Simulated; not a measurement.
## Relaxing LiGaO2

Theory: DFT PBE, scalar-relativistic, plane waves, PAW. Cutoff 420 eV, Γ-centred k mesh, Gaussian smearing, no spin polarisation in the final step.

The start is a database structure of LiGaO2, space group Pna2_1 (No. 33).

```
CELL_PARAMETERS angstrom
5.40127 0.00000 0.00000
0.00000 6.35097 0.00000
0.00000 0.00000 5.00599
ATOMIC_POSITIONS crystal
Li 0.58202 0.87561 0.99939
Li 0.91798 0.37561 0.49939
Li 0.08202 0.62439 0.99939
Li 0.41798 0.12439 0.49939
Ga 0.58246 0.37378 0.00430
Ga 0.41754 0.62622 0.50430
Ga 0.91754 0.87378 0.50430
Ga 0.08246 0.12622 0.00430
O 0.07075 0.11424 0.37544
O 0.57075 0.38576 0.37544
O 0.92925 0.88576 0.87544
O 0.42925 0.61424 0.87544
O 0.40900 0.13655 0.89407
O 0.59100 0.86345 0.39407
O 0.09100 0.63655 0.39407
O 0.90900 0.36345 0.89407
```

Steps on the 4×4×4 mesh (16 atoms). 4 of 4 steps are shown, and the free energy counts from the last. Trial steps that were taken back and renewals of the plane-wave basis can be among the rows.

```json
{"step": "1", "ΔF (meV/atom)": "5.8", "V (Å³/atom)": "10.73", "P (GPa)": "4.83", "largest force component (eV/Å)": "0.178"}
{"step": "2", "ΔF (meV/atom)": "2.3", "V (Å³/atom)": "10.93", "P (GPa)": "2.20", "largest force component (eV/Å)": "0.078"}
{"step": "3", "ΔF (meV/atom)": "1.8", "V (Å³/atom)": "11.12", "P (GPa)": "0.09", "largest force component (eV/Å)": "0.009"}
{"step": "4", "ΔF (meV/atom)": "0.0", "V (Å³/atom)": "11.12", "P (GPa)": "0.35", "largest force component (eV/Å)": "0.008"}
```

A final relaxation ran on a 4×4×6 mesh. The relaxed crystal, Pna2_1 (No. 33):

```
Li Ga O
1.0
     5.46003    0.00000    0.00000
     0.00000    6.43406    0.00000
     0.00000    0.00000    5.08387
Li Ga O
4 4 8
Direct
  0.58245 0.87550 0.00042
  0.91755 0.37550 0.50042
  0.08245 0.62450 0.00042
  0.41755 0.12450 0.50042
  0.58162 0.37392 0.00447
  0.41838 0.62608 0.50447
  0.91838 0.87392 0.50447
  0.08162 0.12608 0.00447
  0.06977 0.11359 0.37363
  0.56977 0.38641 0.37363
  0.93023 0.88641 0.87363
  0.43023 0.61359 0.87363
  0.40810 0.13717 0.89468
  0.59190 0.86283 0.39468
  0.09190 0.63717 0.39468
  0.90810 0.36283 0.89468
```

| Item | Value |
| --- | --- |
| Volume per atom | 11.16 Å³ |
| Density | 4.04 g/cm³ |
| Energy over the elements | -2.017 eV/atom |
| Gap on the 4×4×6 mesh | 3.21 eV |

Energies over the elements count from the elements' standard structures at the same level (O₂ as a molecule), with no empirical corrections.

The final run used a 4×4×6 mesh on its 16-atom cell and 0.02 eV smearing.

A structure relaxed within its symmetry needn't be a true minimum.

Cost: 3 runs of about 7.1 core-minutes in all, on Arm Neoverse V1 (shared hosts).